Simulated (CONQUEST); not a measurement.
The system is InP.

```
CELL_PARAMETERS angstrom
4.14435 0.00000 0.00000
0.00000 4.14435 0.00000
0.00000 0.00000 5.86100
ATOMIC_POSITIONS crystal
In 0.00000 0.00000 0.00000
In 0.50000 0.50000 0.50000
P 0.00000 0.50000 0.25000
P 0.50000 0.00000 0.75000
```

```yaml
Program: CONQUEST 1.3
Task: single point
Functional: PBE
Potentials_or_basis: PseudoDojo NC PBE, SZ, grid cutoff 120 Ha
k_mesh: 7 × 7 × 5
Occupations: fermi-dirac, width 0.05 eV
Spin: no spin polarisation
```

On this cell: pressure 7.8 GPa; largest force zero by symmetry; band gap on the k mesh 1.02 eV.

The same run follows on a disturbed copy (atoms moved at random, drawn with an rms of 0.05 Å):

```
In P
1.0
     4.14435    0.00000    0.00000
     0.00000    4.14435    0.00000
     0.00000    0.00000    5.86100
In P
2 2
Direct
  0.48776 0.50798 0.49967
  0.98776 0.00798 0.99967
  0.01585 0.50480 0.25067
  0.51585 0.00480 0.75067
```

Task: What changes?

Result: The energy moves by +39.1 meV/atom; pressure 8.2 GPa; largest force 1.365 eV/Å; band gap on the k mesh 0.79 eV.

Forces on the atoms (eV/Å):
```
In   1.325 -0.139  0.299
In   1.325 -0.139  0.299
P   -1.319  0.135 -0.300
P   -1.319  0.135 -0.300
```

Caveats: the atomic basis is small; spin-orbit coupling is left out, which moves the levels of the heavy elements; an odd mesh through Γ misses points on the zone boundary, where band edges often lie; the basis of atomic orbitals isn't converged, which shifts pressures, moduli and gaps.

Of two timed runs behind this (PBE single point), the shorter took 11 s of wall time and the longer 20 s, on one thread of AMD EPYC 9R45 (Zen 5) or Intel Xeon Platinum 8259CL (Skylake/Cascade Lake). Launch command: `Conquest`. The hosts were shared, so the times are rough.
